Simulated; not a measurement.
SnS

**What was measured.** A cell as deposited of cubic SnS (space group Fm-3m), temperature not stated, from the Crystallography Open Database (1968), has a = 5.800 Å and 24.39 Å³/atom.

The computed numbers are results of PBE, scalar-relativistic (no spin polarisation) in a plane-wave PAW code at 420 eV, Γ-centred 10×10×10 mesh, 0.05 eV Gaussian smearing. The datasets are the program's generated set soft_2.

```cif
data_structure
_symmetry_space_group_name_H-M 'Fm-3m'
_symmetry_Int_Tables_number 225
_cell_length_a 5.8488
_cell_length_b 5.8488
_cell_length_c 5.8488
_cell_angle_alpha 90.000
_cell_angle_beta 90.000
_cell_angle_gamma 90.000
_cell_volume 200.08
loop_
_atom_site_label
_atom_site_type_symbol
_atom_site_symmetry_multiplicity
_atom_site_Wyckoff_symbol
_atom_site_fract_x
_atom_site_fract_y
_atom_site_fract_z
_atom_site_occupancy
Sn1 Sn 4 b 0.50000 0.00000 0.00000 1
S1 S 4 a 0.00000 0.00000 0.00000 1
```

The chain of runs began from a cell as deposited in COD, expanded in volume.

The cell above was scaled in volume, its shape and atoms being fixed by the lattice's symmetry. Energies are counted from the cell above.

```json
{"V (Å³/atom)": "24.010", "ΔE (meV/atom)": "7.21", "P from the stress (GPa)": "2.39"}
{"V (Å³/atom)": "24.510", "ΔE (meV/atom)": "1.74", "P from the stress (GPa)": "1.13"}
{"V (Å³/atom)": "25.010", "ΔE (meV/atom)": "0.00", "P from the stress (GPa)": "0.00"}
{"V (Å³/atom)": "25.510", "ΔE (meV/atom)": "1.64", "P from the stress (GPa)": "-1.03"}
{"V (Å³/atom)": "26.010", "ΔE (meV/atom)": "6.32", "P from the stress (GPa)": "-1.96"}
```

**Question.** Do the energies and the pressures agree? Compare −ΔE/ΔV between neighbouring points (1 meV/Å³ = 0.1602 GPa) with the mean of their pressures.

**Answer.** 
```tsv
interval (Å³/atom)	−ΔE/ΔV (GPa)	mean P (GPa)
24.01 to 24.51	1.8	1.8
24.51 to 25.01	0.6	0.6
25.01 to 25.51	-0.5	-0.5
25.51 to 26.01	-1.5	-1.5
```
They differ by 0.01 GPa at most.

**Question.** What do the two routes give for V0, B0 and B0′?

**Answer.** A third-order Birch–Murnaghan fit of the energies: V0 = 25.01 Å³/atom, B0 = 54 GPa, B0′ = 4.1. A polynomial of P in ln V, with B = −dP/d ln V at P = 0: V0 = 25.01 Å³/atom, B0 = 54 GPa, B0′ = 4.1.

B0·V0 = 54.0 GPa × 25.01 Å³ = 8.43 eV/atom sets the scale: near the minimum ΔE ≈ ½ B0 V0 x², with x = V/V0 − 1, and a pressure of 0.5 GPa squeezes the volume by about 1 %. At the ends of the curve: x = −4.0 % predicts 6.7 meV/atom and the run gives 7.2; x = +4.0 % predicts 6.8 meV/atom and the run gives 6.3. The curve is steeper than the parabola on the compressed side and flatter on the expanded side: the bulk modulus rises with pressure.

**Comparison.** The computed cell (5.849 Å, 25.01 Å³/atom) differs from the database's by +2.5 % in volume, about +0.8 % in length. PBE usually overestimates volumes by a few per cent. The static lattice also lacks zero-point motion and thermal expansion, roughly 0.9 to 2.3 % in volume at 300 K (room temperature assumed) by Grüneisen's rule, γ·3k_BT/(B0·V0) with γ of 1 to 2.5, so its own overestimate is larger than the figure.

Run times: 5 of the runs behind this (PBE single point; inputs of 2 atoms) took 0.85 to 6.4 s of wall time each (median 0.87 s), on 2 threads of Arm Neoverse V2. Launch command: `dft run input.yaml --threads 2 --pin off --max-ram 2662MiB --backend cpu --events-out ev --progress --plain --runs-dir out`. The hosts were shared with other jobs. The program was a development build.
